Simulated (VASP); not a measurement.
# AlGaP2 in VASP: one cell, several levels of theory, part 2 of 2

VASP 6.6.1, plane waves, PAW.

## Step 3: r2SCAN

INCAR

```
ENCUT = 520.000000
SIGMA = 0.010000
EDIFF = 1.00e-07
ALGO = Normal
METAGGA = R2SCAN
PREC = Accurate
IBRION = -1
ISIF = 2
ISMEAR = 0
NBANDS = 21
NELM = 120
NSW = 0
LASPH = .TRUE.
LCHARG = .FALSE.
LWAVE = .FALSE.
LREAL = .FALSE.
```

KPOINTS

```
KPOINTS created by Atomic Simulation Environment
0
Gamma
6 6 6
0 0 0
```

KPOINTS_OPT

```
special points
8
Reciprocal
0.0000000000 0.0000000000 0.0000000000 1
0.0000000000 0.5000000000 0.0000000000 1
0.5000000000 0.5000000000 0.0000000000 1
0.0000000000 0.0000000000 0.5000000000 1
0.0000000000 0.5000000000 0.5000000000 1
0.5000000000 0.5000000000 0.5000000000 1
0.0000000000 0.0000000000 0.0500000000 1
0.0000000000 0.0000000000 0.1250000000 1
```

POSCAR

```
Al Ga P
 1.0000000000000000
     4.0543209115999996    0.0000000000000000    0.0000000000000000
     0.0000000000000000    4.0543209115999996    0.0000000000000000
     0.0000000000000000    0.0000000000000000    5.2056282873999997
 Al  Ga  P
   1   1   2
Cartesian
  2.0271604557999998  2.0271604557999998  2.6028141436999994
  0.0000000000000000  0.0000000000000000  0.0000000000000000
  0.0000000000000000  2.0271604557999998  1.3109994927340816
  2.0271604557999998  0.0000000000000000  3.8946287946659179
```

Launch:

```console
mpirun -np 1 vasp_std
```

Printed to the terminal (iteration lines stand in OSZICAR):

```text
POSCAR found type information on POSCAR AlGaP
 POSCAR found :  3 types and       4 ions
 -----------------------------------------------------------------------------
|                                                                             |
|                                                                             |
|     You enforced a specific xc type in the INCAR file but a different       |
|     I HOPE YOU KNOW WHAT YOU ARE DOING!                                     |
|                                                                             |
 -----------------------------------------------------------------------------

 LDA part: xc-table for (None), standard interpolation
 POSCAR, INCAR and KPOINTS ok, starting setup
 FFT: planning ... GRIDC
 FFT: planning ... GRID_SOFT
 FFT: planning ... GRID
 WAVECAR not read
 entering main loop
 Start KPOINTS_OPT (optional k-point list driver)
k-point batch [1-8\8]
```

OSZICAR:

```text
N       E                     dE             d eps       ncg     rms          rms(c)
DAV:   1     0.122633198620E+03    0.12263E+03   -0.12198E+04  1730   0.145E+03
DAV:   2    -0.260075914769E+02   -0.14864E+03   -0.14067E+03  1817   0.341E+02
DAV:   3    -0.417474084119E+02   -0.15740E+02   -0.15502E+02  2035   0.877E+01
DAV:   4    -0.422318187710E+02   -0.48441E+00   -0.48356E+00  2158   0.158E+01
DAV:   5    -0.422432818387E+02   -0.11463E-01   -0.11461E-01  2126   0.224E+00    0.714E+00
DAV:   6    -0.384756965342E+02    0.37676E+01   -0.12377E+00  2335   0.144E+01    0.450E+00
DAV:   7    -0.384833510178E+02   -0.76545E-02   -0.50878E-01  1981   0.407E+00    0.232E+00
DAV:   8    -0.384942291327E+02   -0.10878E-01   -0.21949E-02  2075   0.981E-01    0.872E-01
DAV:   9    -0.384942806143E+02   -0.51482E-04   -0.52673E-03  1964   0.499E-01    0.124E-01
DAV:  10    -0.384942407396E+02    0.39875E-04   -0.50014E-04  2122   0.150E-01    0.429E-02
DAV:  11    -0.384942679549E+02   -0.27215E-04   -0.61228E-05  1994   0.495E-02    0.159E-02
DAV:  12    -0.384942674587E+02    0.49622E-06   -0.28416E-06  2181   0.111E-02    0.907E-03
DAV:  13    -0.384942669904E+02    0.46824E-06   -0.92631E-07  1957   0.564E-03    0.105E-03
DAV:  14    -0.384942674483E+02   -0.45793E-06   -0.70542E-08  1352   0.180E-03    0.388E-04
DAV:  15    -0.384942675176E+02   -0.69299E-07   -0.12404E-08  1085   0.825E-04
   1 F= -.38494268E+02 E0= -.38494268E+02  d E =-.497282E-18
       N       E                     dE             ncg
DAV:   1     0.209896306562E+04   -0.32738E+04      354
DAV:   2     0.867632473673E+03   -0.12313E+04      367
DAV:   3     0.737004276572E+03   -0.13063E+03      406
DAV:   4     0.732664389839E+03   -0.43399E+01      417
DAV:   5     0.732557810166E+03   -0.10658E+00      420
DAV:   6     0.732549564222E+03   -0.82459E-02      545
DAV:   7     0.732549532194E+03   -0.32028E-04      428
DAV:   8     0.732549531308E+03   -0.88608E-06      497
DAV:   9     0.732549531299E+03   -0.87139E-08      279
```

From OUTCAR:

```text
k-points           NKPTS =     40   k-points in BZ     NKDIM =     40   number of bands    NBANDS=     21

   NELECT =      26.0000    total number of electrons

   dimension x,y,z NGX =    30 NGY =   30 NGZ =   40
   dimension x,y,z NGXF=    60 NGYF=   60 NGZF=   80

  energy-cutoff  :      520.00
  volume of cell :       85.57
      direct lattice vectors                 reciprocal lattice vectors
     4.054320912  0.000000000  0.000000000     0.246650431  0.000000000  0.000000000
     0.000000000  4.054320912  0.000000000     0.000000000  0.246650431  0.000000000
     0.000000000  0.000000000  5.205628287     0.000000000  0.000000000  0.192099771

 k-points in reciprocal lattice and weights: KPOINTS created by Atomic Simulation Env
   0.00000000  0.00000000  0.00000000       0.005
   0.16666667  0.00000000  0.00000000       0.019
   0.33333333  0.00000000  0.00000000       0.019
   0.50000000  0.00000000  0.00000000       0.009
   0.16666667  0.16666667  0.00000000       0.019
   0.33333333  0.16666667  0.00000000       0.037
   0.50000000  0.16666667  0.00000000       0.019
   0.33333333  0.33333333  0.00000000       0.019
[... 32 more k-points ...]

 E-fermi :   4.2265

 k-point     1 :       0.0000    0.0000    0.0000
  band No.  band energies     occupation
      1     -10.8235      2.00000
      2     -10.7609      2.00000
      3     -10.7609      2.00000
      4     -10.7198      2.00000
      5     -10.6673      2.00000
      6      -8.2082      2.00000
      7      -5.4147      2.00000
      8      -1.6016      2.00000
      9       1.1867      2.00000
     10       1.1867      2.00000
     11       3.7984      2.00000
     12       3.7984      2.00000
     13       4.1703      2.00000
     14       5.5920      0.00000
     15       5.6909      0.00000
     16       6.8345      0.00000
     17       8.4151      0.00000
     18       8.6029      0.00000
     19       8.6029      0.00000
     20      12.7146      0.00000
     21      13.7606      0.00000

 k-point     2 :       0.1667    0.0000    0.0000
  band No.  band energies     occupation
      1     -10.8184      2.00000
      2     -10.7687      2.00000
      3     -10.7606      2.00000
      4     -10.7164      2.00000
      5     -10.6696      2.00000
      6      -8.0023      2.00000
      7      -5.4618      2.00000
      8      -1.5779      2.00000
      9       0.6543      2.00000
     10       1.3614      2.00000
     11       2.4839      2.00000
     12       3.6577      2.00000
     13       3.6632      2.00000
     14       5.8762      0.00000
     15       6.9806      0.00000
     16       7.6216      0.00000
     17       8.7856      0.00000
     18       8.7913      0.00000
     19       9.2207      0.00000
     20      12.0274      0.00000
     21      13.2637      0.00000

 k-point     3 :       0.3333    0.0000    0.0000
  band No.  band energies     occupation
      1     -10.8116      2.00000
      2     -10.7807      2.00000
      3     -10.7598      2.00000
      4     -10.7090      2.00000
      5     -10.6742      2.00000
      6      -7.4200      2.00000
      7      -5.8003      2.00000
      8      -1.4944      2.00000
      9       0.4880      2.00000
     10       0.7380      2.00000
     11       1.8516      2.00000
     12       2.4705      2.00000
     13       3.2252      2.00000
     14       6.4478      0.00000
     15       7.6660      0.00000
     16       9.3464      0.00000
     17       9.4874      0.00000
     18       9.8699      0.00000
     19      10.3446      0.00000
     20      11.4244      0.00000
     21      11.9531      0.00000

 k-point     4 :       0.5000    0.0000    0.0000
  band No.  band energies     occupation
      1     -10.8115      2.00000
      2     -10.7836      2.00000
      3     -10.7595      2.00000
      4     -10.7049      2.00000
      5     -10.6765      2.00000
      6      -6.6961      2.00000
      7      -6.4570      2.00000
      8      -1.1346      2.00000
      9      -0.3647      2.00000
     10       1.2683      2.00000
     11       1.2979      2.00000
     12       2.5104      2.00000
     13       2.5781      2.00000
     14       7.0992      0.00000
     15       7.3513      0.00000
     16      10.2459      0.00000
     17      10.3218      0.00000
     18      10.3265      0.00000
     19      10.6739      0.00000
     20      10.6978      0.00000
     21      10.9481      0.00000

 k-point     5 :       0.1667    0.1667    0.0000
  band No.  band energies     occupation
      1     -10.8139      2.00000
      2     -10.7749      2.00000
      3     -10.7589      2.00000
      4     -10.7139      2.00000
      5     -10.6721      2.00000
      6      -7.7996      2.00000
      7      -5.4742      2.00000
      8      -1.6074      2.00000
      9       0.7276      2.00000
     10       0.9502      2.00000
     11       1.8690      2.00000
     12       3.1061      2.00000
     13       3.3771      2.00000
     14       7.1647      0.00000
     15       7.2329      0.00000
     16       7.7762      0.00000
     17       8.4327      0.00000
     18       9.4432      0.00000
     19      10.2634      0.00000
     20      11.2524      0.00000
     21      11.8899      0.00000

 k-point     6 :       0.3333    0.1667    0.0000
  band No.  band energies     occupation
      1     -10.8092      2.00000
      2     -10.7857      2.00000
      3     -10.7540      2.00000
      4     -10.7077      2.00000
      5     -10.6772      2.00000
      6      -7.2283      2.00000
      7      -5.7191      2.00000
      8      -1.6573      2.00000
      9       0.3409      2.00000
     10       0.7189      2.00000
     11       1.3663      2.00000
     12       2.4742      2.00000
     13       2.6699      2.00000
     14       7.4715      0.00000
     15       7.7224      0.00000
     16       8.4014      0.00000
     17       9.5538      0.00000
     18       9.7658      0.00000
     19      10.2687      0.00000
     20      10.9920      0.00000
     21      11.5423      0.00000

[... the tables of k-points 7 to 40 left out ...]

  Total       -3.2868898     -3.2868898     -0.0481000      0.0000000      0.0000000      0.0000000
  in kB      -61.5440857    -61.5440857     -0.9006297      0.0000000      0.0000000      0.0000000
  external PRESSURE =     -41.3296004 kB  Pullay stress =       0.0000000 kB

 POSITION                                       TOTAL-FORCE (eV/Angst)
 -----------------------------------------------------------------------------------
      2.02716      2.02716      2.60281         0.000000     -0.000000      0.000000
      0.00000      0.00000      0.00000        -0.000000     -0.000000      0.000000
      0.00000      2.02716      1.31100         0.000000      0.000000      0.021859
      2.02716      0.00000      3.89463         0.000000     -0.000000     -0.021859
 -----------------------------------------------------------------------------------
    total drift:                                0.000000     -0.000000      0.000000

  FREE ENERGIE OF THE ION-ELECTRON SYSTEM (eV)
  ---------------------------------------------------
  free  energy   TOTEN  =       -38.4942675176 eV

  energy  without entropy=      -38.4942675176  energy(sigma->0) =      -38.49426752
```

Hardware: 1 MPI rank of Intel Xeon Platinum 8488C, shared host.

The levels at the points of KPOINTS_OPT are read from vasprun.xml.

Near the gap, in eV above the top of the last filled band v; c is the band after it:

| point | v−1 | v | c | c+1 |
| --- | --- | --- | --- | --- |
| Γ | -0.37 | 0.00 | 1.42 | 1.52 |
| X | -1.66 | -1.59 | 2.93 | 3.18 |
| M | -2.30 | -2.29 | 2.00 | 2.00 |
| Z | -1.85 | -1.85 | 1.93 | 2.39 |
| R | -0.88 | -0.71 | 1.59 | 2.57 |
| A | -3.23 | -3.23 | 5.27 | 5.27 |

The r2SCAN gap is 1.29 eV and indirect (Γ to (0.00, 0.00, 0.12)), with 1.42 eV as the least direct one. The pressure is -4.13 GPa, and the largest force is 0.022 eV/Å, on atom 3 (P).

## Step 4: Results

What follows sums up all 2 parts.

```
 level  gap (eV)  pressure (GPa)  largest force (eV/Å)  unnamed: gap (eV)  unnamed: pressure (GPa)  unnamed: force (eV/Å)
   PBE      1.04           -2.09                 0.065              1.04                   -2.05                 0.059
r2SCAN      1.29           -4.13                 0.022              1.29                   -3.98                 0.001
```

The gap spans 1.04 eV (PBE) to 1.29 eV (r2SCAN). The pressure is highest with PBE (-2.1 GPa) and lowest with r2SCAN (-4.1 GPa), which orders the cells that they would relax to. Forces up to 0.06 eV/Å (PBE) show atoms off their equilibrium places at that level; the least is 0.022 eV/Å (r2SCAN). The two programs agree on the gap within 0.01 eV, far less than the spread between functionals. Each program uses its own PAW datasets and cutoff.

Wall times with 4 atoms in the input: PBE single point, 68 s; r2SCAN single point, 3.5 min. They ran on one MPI rank of Intel Xeon Platinum 8488C. The times give a sense of scale, and aren't a controlled comparison. The machines were shared with other jobs, which can slow a run.
